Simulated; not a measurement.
# Strain and the gap of TiS₂ (P-3m1)

A 3-atom cell of TiS₂ started from a crystallographic database, relaxed with r2SCAN+rVV10 in a PAW code. It is trigonal, P-3m1 (No. 164); a = 3.411 Å, c = 5.741 Å in the conventional setting, 19.28 Å³ an atom. Ti is surrounded by 6 S at 2.42 Å; S is surrounded by 3 Ti at 2.42 Å.

The axes x, y and z are those of this cell:
```
CELL_PARAMETERS angstrom
3.41091 0.00000 0.00000
-1.70546 2.95394 0.00000
0.00000 0.00000 5.74071
ATOMIC_POSITIONS crystal
Ti 0.00000 0.00000 0.00000
S 0.33333 0.66667 0.24483
S 0.66667 0.33333 0.75517
```

Unstrained: With HSE06 the valence top lies at Γ and the conduction bottom at L, 0.615 eV higher; the smallest vertical gap, at Γ, is 1.158 eV. Meshes: HSE06 6×6×4. Strains are changes of length per length, and xy shears are angles. After each strain the atoms were relaxed again with r2SCAN+rVV10 within the symmetry that the strain leaves, so tilts or polar shifts that break it weren't tested; points keep the names that they have in the unstrained zone. The values are computed, spin-unpolarised, and not measurements.

Changes of the least gap in eV (an overlap counts as a negative gap):
```json
{"strain": "xy shear, engineering strain (angle) -3.57 %", "volume change (%)": "0.0", "space group": "P-1", "HSE06": "-0.197"}
{"strain": "epitaxial +5.01 % in the xy plane, free normal strain -2.50 %", "volume change (%)": "+7.5", "space group": "P-3m1", "HSE06": "+0.189"}
{"strain": "biaxial -3.35 % in x and y, z held", "volume change (%)": "-6.6", "space group": "P-3m1", "HSE06": "-0.568"}
```

Xy shear, engineering strain (angle) -3.57 %. HSE06: the gap goes from 0.615 to 0.418 eV (-0.197 eV); the L points, equivalent before, split by 114 meV, and the conduction bottom lies at those like (1/2, 1/2, 1/2); with HSE06 the top three valence levels at Γ, grouped 2+1 from the top over 190 meV, become 1+1+1 over 337 meV.

Epitaxial +5.01 % in the xy plane, free normal strain -2.50 %. HSE06: the gap goes from 0.615 to 0.804 eV (+0.189 eV); with HSE06 the top three valence levels at Γ, grouped 2+1 from the top over 190 meV, become 1+2 over 451 meV.

Biaxial -3.35 % in x and y, z held. HSE06: the gap goes from 0.615 to 0.047 eV (-0.568 eV); so small a gap is at the limit of these settings; with HSE06 the top three valence levels at Γ, grouped 2+1 from the top over 190 meV, become 2+1 over 622 meV.

The meshes of the hybrids are coarse, so their gaps aren't converged to the digits shown.

The splittings at Γ are without spin-orbit coupling, which regroups them where it is of like size.

Run times: 4 timed runs behind this (HSE06 single point; inputs of 3 atoms) took 41 to 69 s of wall time each, on 4 threads of Arm Neoverse V1. Launch command: `dft run input.yaml --threads 4 --pin off --max-ram 4608MiB --backend cpu --events-out ev --progress --plain --runs-dir out`. The hosts were shared, and the program was a development build.
